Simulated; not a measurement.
# ScAl2: how settings move the results

One table from this session's results is given with a row withheld; the runs are named, their logs left out.

Method: DFT PBEsol, scalar-relativistic, plane waves, PAW for the base; runs at other levels say so in their headings and inputs.

1 further run of the same task is left out (set aside as unsound or not needed). Runs told in other sessions of the task aren't counted.

### The structure to begin with

Symmetry: Fd-3m, No. 227, cubic system. Conventional cell: a = 7.555 Å, b = 7.555 Å, c = 7.555 Å, α = 90.00°, β = 90.00°, γ = 90.00°. Around Sc (site symmetry -43m) lie 12 Al at 3.13 Å and 4 Sc at 3.27 Å. Al (site symmetry -3m) is surrounded by 6 Al at 2.67 Å and 6 Sc at 3.13 Å.

As a file:

```xyz
6
Lattice="0.0000 3.7777 3.7777 3.7777 0.0000 3.7777 3.7777 3.7777 0.0000" Properties=species:S:1:pos:R:3 pbc="T T T"
Sc    3.7777    3.7777    3.7777
Sc    5.6665    5.6665    5.6665
Al    0.9444    0.9444    0.9444
Al    0.9444    2.8332    2.8332
Al    2.8332    0.9444    2.8332
Al    2.8332    2.8332    0.9444
```

The structure comes from the Materials Project (structure only); it is used as listed.

### The base run, which the others are set against

Contents of input.yaml:

```yaml
crystal:
  lattice:
    - [0.0, 3.7776526849, 3.7776526849]
    - [3.7776526849, 0.0, 3.7776526849]
    - [3.7776526849, 3.7776526849, 0.0]
  atoms:
    - { symbol: Sc, position: [0.5, 0.5, 0.5] }
    - { symbol: Sc, position: [0.75, 0.75, 0.75] }
    - { symbol: Al, position: [0.125, 0.125, 0.125] }
    - { symbol: Al, position: [0.625, 0.125, 0.125] }
    - { symbol: Al, position: [0.125, 0.625, 0.125] }
    - { symbol: Al, position: [0.125, 0.125, 0.625] }
basis:
  ecutwfc: 420
kpoints:
  mp_grid: { grid: [8, 8, 8] }
hamiltonian:
  xc: pbesol
scf:
  occupations: { method: gaussian, width: 0.1 }
output:
  forces: true
  stress: true
  eigenvalues: true
  populations: true
  write_density: true
  write_potential: true
  elf: true
  volumetric_format: npy
```

It was run beforehand and gave: -1053.9768 eV/atom at zero smearing, pressure -1.03 GPa, largest force 0.000 eV/Å, no gap on the mesh, in 6 SCF cycles and 12 s.

Set-up of the first run:

Contents of input.yaml:

```yaml
crystal:
  lattice:
    - [0.0, 3.7776526849, 3.7776526849]
    - [3.7776526849, 0.0, 3.7776526849]
    - [3.7776526849, 3.7776526849, 0.0]
  atoms:
    - { symbol: Sc, position: [0.5, 0.5, 0.5] }
    - { symbol: Sc, position: [0.75, 0.75, 0.75] }
    - { symbol: Al, position: [0.125, 0.125, 0.125] }
    - { symbol: Al, position: [0.625, 0.125, 0.125] }
    - { symbol: Al, position: [0.125, 0.625, 0.125] }
    - { symbol: Al, position: [0.125, 0.125, 0.625] }
basis:
  ecutwfc: 420
kpoints:
  mp_grid: { grid: [8, 8, 8] }
hamiltonian:
  xc: lda
scf:
  occupations: { method: gaussian, width: 0.1 }
output:
  forces: true
  stress: true
  eigenvalues: true
relax:
  adjacent_minimum: "off"
  f_tol: 0.01
  max_steps: 60
  cell: { stress_tol: 0.05 }
```

On the command line:

```console
dft run input.yaml --threads 1 --pin off --max-ram 2560MiB --backend cpu --events-out ev --progress --plain --runs-dir out
```

Steps of the session up to this table: Relaxation, functional: LDA; Relaxing with functional PBEsol; Relaxing with functional PBE; Relaxation, functional: r2SCAN.

One of the session's tables, all rows but one given; the rest of the session is left out.

It belongs to the step «What the functional of a full relaxation changes». 

| functional | a (Å) | volume (Å³/atom) |
| --- | --- | --- |
| LDA | ? | ? |
| PBEsol | 7.527 | 17.77 |
| PBE | 7.587 | 18.19 |
| r2SCAN | 7.555 | 17.97 |

Estimate the missing values for LDA.

As computed: a (Å): 7.452; volume (Å³/atom): 17.24. In the column «a (Å)» it is the lowest.

Wall time of the runs with 6 atoms in the input, where recorded: PBEsol single point, 7.6 s; r2SCAN cell relaxation, 44 s; PBE cell relaxation, 47 s; PBEsol cell relaxation, 48 s; LDA cell relaxation, 50 s. They ran on one thread of Intel Xeon Platinum 8259CL (Skylake/Cascade Lake) or Intel Xeon at 2.5 GHz (Skylake/Cascade Lake). Each time covers all that its run computed. The hosts were shared, so the times are rough. The program was a development build.
